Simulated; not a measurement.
**Ge: the effect of functional**

Ge:

```
Ge
1.0
    -2.49590    2.65086    1.43695
     2.49590   -2.65086    1.43695
     2.49590    2.65086   -1.43695
Ge
2
Cartesian
  0.0000 1.3254 0.1841
  2.4959 1.3254 1.2529
```

This isn't the form of Ge at room conditions, which is diamond.

Alike in all runs:

- Program: an electronic-structure code
- Task: band structure
- Potentials or basis: all-electron LAPW, scalar-relativistic
- Basis error allowed: 0.001 eV/atom
- k mesh: 11 × 11 × 11
- Occupations: fermi-dirac, width 0.05 eV
- Spin: no spin polarisation

```csv
functional,cutoff,pressure (GPa),largest force (eV/Å)
PBEsol,252 eV (chosen from the basis error),?,?
LDA,253 eV (chosen from the basis error),-4.2,0.07
r2SCAN,252 eV (chosen from the basis error),-1.4,0.10
```

Task: What does the run with functional PBEsol give?

Result: Pressure -2.5 GPa; largest force 0.06 eV/Å.

Time and hardware: 3 timed runs behind this (inputs of 2 atoms) took 47 to 56 s of wall time each, on one thread of Arm Neoverse V1. The hosts were shared, so the times are rough. The program was a development build.
